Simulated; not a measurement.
Na2MoO4 — 23Na NMR of the central transition

Cell: a computed structure from the Materials Project (it need not be an observed phase), atoms as given.

```cif
data_Na2MoO4
_symmetry_space_group_name_H-M 'Fd-3m:1'
_symmetry_Int_Tables_number 227
_cell_length_a 9.0313
_cell_length_b 9.0313
_cell_length_c 9.0313
_cell_angle_alpha 90.000
_cell_angle_beta 90.000
_cell_angle_gamma 90.000
loop_
_atom_site_label
_atom_site_type_symbol
_atom_site_symmetry_multiplicity
_atom_site_Wyckoff_symbol
_atom_site_fract_x
_atom_site_fract_y
_atom_site_fract_z
Na Na 16 d 0.1250 0.1250 0.6250
Mo Mo 8 a 0.5000 0.5000 0.0000
O O 32 e 0.8633 0.8633 0.3633
```

One atom of each set is listed; the run and its k-mesh use a cell of 14 atoms with edges of 6.39, 6.39, 6.39 Å.

Level of theory: DFT, PBE, plane waves and PAW, with spin–orbit coupling, 420 eV cutoff, Γ-centred 5×5×5 k-points, Fermi–Dirac smearing 0.02 eV.

23Na has I = 3/2 and Q = 104.0 mb (Pyykkö 2018); at 16.4 T its Larmor frequency is ν₀ = 184.8 MHz. Only the quadrupole interaction is simulated: positions count from each site's isotropic chemical shift, and J coupling is left out, as are shift anisotropy and dipolar coupling, which fast spinning averages.

(1) Simulate the second-order pattern (fast magic-angle spinning, Gaussian broadening 0.08 kHz) of site Na (6 O at 2.37 Å).

Answers

(1) The calculation gives C_Q = 2.51 MHz and η = 0.00, so ν_Q = 1.25 MHz and the centre of gravity lies at -4.61 ppm (-0.852 kHz).

```
offset (kHz)  height
      -2.214       0
      -2.149       1
      -2.084       4
      -2.019       5
      -1.953       5
      -1.888       5
      -1.823       5
      -1.758       5
      -1.693       6
      -1.627       6
      -1.562       6
      -1.497       6
      -1.432       7
      -1.367      35
      -1.301      79
      -1.236      58
      -1.171      45
      -1.106      40
      -1.041      38
      -0.975      36
      -0.910      36
      -0.845      36
      -0.780      36
      -0.715      37
      -0.649      39
      -0.584      42
      -0.519      47
      -0.454      55
      -0.389      77
      -0.323     100
      -0.258      28
      -0.193       1
```

An axis of threefold or higher order runs through Na, so V_zz lies along it and η is zero.

At this cell the principal stresses reach 5 GPa in size with PBE, which can matter for small gradients. The largest force is 0.3 eV/Å, so the atoms aren't at the calculated equilibrium and relaxing them would move these values.

Timing: a run of the calculation behind this (14 atoms in its input) needed 45 s of wall time on one thread of Intel Xeon 6975P-C (Granite Rapids), with a peak memory of 1.1 GiB. Command: `dft run input.yaml --threads 1 --pin off --max-ram 2560MiB --backend cpu --events-out ev --progress --plain --runs-dir out`. The host was shared, and the program was a development build.
